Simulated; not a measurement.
# Forms of SiTe₂: one energy to predict

Computed with DFT PBE, scalar-relativistic, plane waves, PAW. All cells share a 420 eV cutoff and Γ-centred k meshes spaced at most about 0.3 Å⁻¹ (about 0.25 or finer for metals, 2π included). No spin polarisation.

Temperature and zero-point effects are left out. Rows are sorted by volume; energies count from the lowest form computed. Coordination counts Te atoms around Si (those within 1.25 times the shortest such distance or 1.15 times the sum of covalent radii; a plus sign parts nearer from farther groups; the shortest distance is added where it is long for a bond). The table shows 7 of 13 forms computed.

| row | form | source | atoms | coordination | V (Å³/atom) | gap on mesh (eV) | ΔE (meV/atom) |
| --- | --- | --- | --- | --- | --- | --- | --- |
| 1 | rutile type, P4_2/mnm | invented | 6 | Si 6 | 28.5 | 0 | 202 |
| 2 | cadmium iodide type, P-3m1 | Materials Project, matches COD | 3 | Si 6 | 30.4 | 0 | 0 |
| 3 | F-43m | invented | 3 | Si 4+6 from 3.1 Å | 30.5 | 0 | 675 |
| 4 | Cmmm | invented | 3 | Si 2 | 31.7 | 0 | 479 |
| 5 | Fmmm | invented | 3 | Si 4 | 35.6 | 0 | ? |
| 6 | Pmm2 | invented | 6 | Si 3+1 | 45.0 | 0 | 350 |
| 7 | I4/mmm | invented | 3 | Si 2 | 60.5 | 1.49 | 516 |

The cell of row 5:

```xyz
3
Lattice="0.0000 3.8216 4.4593 3.1367 0.0000 4.4593 3.1367 3.8216 0.0000" Properties=species:S:1:pos:R:3 pbc="T T T"
Si    3.1367    3.8216    4.4593
Te    1.5683    0.0000    2.2297
Te    1.5683    3.8216    2.2297
```

Question: How far above the lowest form does the open row lie?

Answer: 0.50 eV/atom, which puts it above row 4 and below row 7. Counting Te atoms around Si, row 5 has Si 4 and the lowest form (row 2) has Si 6.

The lowest form is a structure that the Crystallography Open Database (COD) lists.

For metals, differences of a few meV/atom aren't resolved. No dispersion correction is applied, so the spacing and binding between layers, chains or molecules are poorly described (P-3m1, Cmmm, Fmmm, I4/mmm), and this can change margins and order among such cells. Spin–orbit coupling, which can matter for Te, is left out. Kohn–Sham gaps at this level usually fall short of measured ones. The missing spin–orbit coupling can work the other way here. The zero gap of P-3m1, P4_2/mnm may come from the functional, which often closes small gaps. Cells relaxed within their symmetry can be saddle points. Some types were kept out of the candidates beforehand, so the set may lack a known form.
